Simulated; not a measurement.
## Two states of FeClO

```yaml
crystal:
  lattice:
    - [3.75297, 0.00000, 0.00000]
    - [0.00000, 7.86040, 0.00000]
    - [0.00000, 0.00000, 3.27839]
  atoms:
    - { symbol: Fe, position: [0.25000, 0.11568, 0.75000] }
    - { symbol: Fe, position: [0.75000, 0.88432, 0.25000] }
    - { symbol: Cl, position: [0.25000, 0.33003, 0.25000] }
    - { symbol: Cl, position: [0.75000, 0.66997, 0.75000] }
    - { symbol: O, position: [0.25000, 0.95168, 0.25000] }
    - { symbol: O, position: [0.75000, 0.04832, 0.75000] }
```

Level: PBE, with U_eff = 2.76 eV on Fe d (all-electron-ortho-atomic projectors); 420 eV; 6×3×6 Γ-centred mesh; fermi-dirac occupations (width 0.1 eV); the program, fixed geometry.

State A: Fe1 up, Fe2 up, O5 up, O6 up (collinear spin). State B: Fe1 up, Fe2 down (collinear spin).

Question: Compare the two self-consistent states.

Answer: State B is lower by 27.6 meV an atom at zero smearing.

```json
{"state": "A", "free energy (meV/atom)": "27.4", "largest moment in a small sphere (μB)": "3.81", "net moment (μB/cell)": "9.99", "gap on mesh (eV)": "0.75", "pressure (GPa)": "8.1", "largest force (eV/Å)": "0.49"}
{"state": "B", "free energy (meV/atom)": "0.0", "largest moment in a small sphere (μB)": "3.76", "net moment (μB/cell)": "0.00", "gap on mesh (eV)": "0.76", "pressure (GPa)": "7.2", "largest force (eV/Å)": "0.44"}
```

Origin: a database entry at a rescaled volume. Caveats: gaps of Fe, Co and Ni magnets come out low on these datasets; an odd or shifted mesh can miss the band edges, so this level's true gap may be smaller.

Time and hardware: of two timed runs behind this (inputs of 6 atoms), the shorter took 77 s of wall time and the longer 1.8 min, on one thread (processor not recorded). The program was a development build.
